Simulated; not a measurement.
Superlattices of relaxed bulk Al (Fm-3m, 16.50 Å³/atom, gap on the mesh 0.00 eV) and Pd in the same structure; m/n counts planes of the exchanged element, first for Al. Cell and atoms are relaxed, and the formation energy counts from both relaxed end members.

All numbers below come from an electronic-structure code, DFT PBE, scalar-relativistic, plane waves, PAW.

Cutoff 420 eV; k points 12×10×4 on the computed 6-atom cell (Γ-centred); Gaussian smearing, width 0.10 eV; no spin polarisation.

Start (2/4 along [110]):

```
Al Pd
1.0
     2.81094    0.00000    0.00000
     0.00000    3.97527    0.00000
     0.00000    0.00000    8.43282
Al Pd
2 4
Direct
  0.00000 0.00000 0.00000
  0.50000 0.50000 0.16667
  0.00000 0.00000 0.33333
  0.50000 0.50000 0.50000
  0.00000 0.00000 0.66667
  0.50000 0.50000 0.83333
```

Question: What does the relaxation give?

Answer: The free energy falls by 166 meV/atom.

```
formation energy (meV/atom) : -557.2
volume (Å³/atom)            : 15.11
gap on the mesh (eV)        : 0
```

Relaxed structure:
```xyz
6
Lattice="2.8834 0.0000 0.0000 0.0000 3.9104 0.0000 0.0000 0.0000 8.0396" Properties=species:S:1:pos:R:3 pbc="T T T"
Al    0.0000    0.0000   -0.1689
Al    1.4417    1.9552    1.5088
Pd    0.0000    0.0000    2.4202
Pd    1.4417    1.9552    4.0045
Pd    0.0000    0.0000    5.3751
Pd    1.4417    1.9552    6.9594
```

Small energy differences in metals hang on the k mesh (about 10 mJ/m² or 1 to 2 meV/atom on the mesh of the relaxation).

The run took 6 min on 2 threads of Intel(R) Xeon(R) Processor @ 2.50GHz (Skylake/Cascade Lake) (shared host), peak memory 0.68 GiB.